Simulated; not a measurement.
The system is GdCu.

```
CELL_PARAMETERS angstrom
3.50200 0.00000 0.00000
0.00000 3.50200 0.00000
0.00000 0.00000 3.50200
ATOMIC_POSITIONS crystal
Gd 0.50000 0.50000 0.50000
Cu 0.00000 0.00000 0.00000
```

```yaml
Program: an electronic-structure code
Task: relaxation of cell and atoms
Functional: PBEsol
Dispersion: D3(BJ)-ATM
Potentials_or_basis: built-in PAW
Cutoff: "420 eV (not typed: the program's choice for these potentials)"
k_mesh: 8 × 8 × 8
Occupations: fermi-dirac, width 0.05 eV
Spin: collinear spin, ferromagnetic start
Starting_moments: "[7.0, 0.6] μB"
```

At the start: volume 21.47 Å³/atom.

Problem. How do energy, volume and symmetry change on relaxing?

Solution. It ends after 6 steps and the volume is 19.42 Å³/atom (-9.6 %); space group Pm-3m (No. 221, to 0.05 Å); moment 7.14 μB per cell.

Step by step:
```
step  energy change (eV)  largest force (eV/Å)  volume (Å³)
   1              0.0000                0.0000        42.95
   2             -0.0688                0.0000        36.92
   3             -0.0939                0.0000        39.17
   4             -0.0947                0.0000        38.87
   5             -0.0947                0.0000        38.84
   6             -0.0935                0.0000        38.84
```

Final structure:
```yaml
crystal:
  lattice:
    - [3.38661, 0.00000, 0.00000]
    - [0.00000, 3.38661, 0.00000]
    - [0.00000, 0.00000, 3.38661]
  atoms:
    - { symbol: Gd, position: [0.50000, 0.50000, 0.50000] }
    - { symbol: Cu, position: [0.00000, 0.00000, 0.00000] }
```

Caveat: the plane-wave basis is chosen anew once the cell has moved, so the energies of steps on either side of that aren't comparable; without U or exact exchange the f levels are misplaced, which can shift volumes; pairwise dispersion overbinds metals, which lowers pressure and volume; the PAW data sets come from PBE, with cores solved anew for the run's functional, which leaves a small shift of forces and pressure.

Timing: the run behind this (2 atoms in its input) needed 20 s of wall time on 2 threads of Arm Neoverse V1, with a peak memory of 0.38 GiB. The command was `dft run input.yaml --threads 2 --pin off --max-ram 5632MiB --backend cpu --events-out ev --progress --plain --runs-dir out`. The host was shared, and the program was a development build.
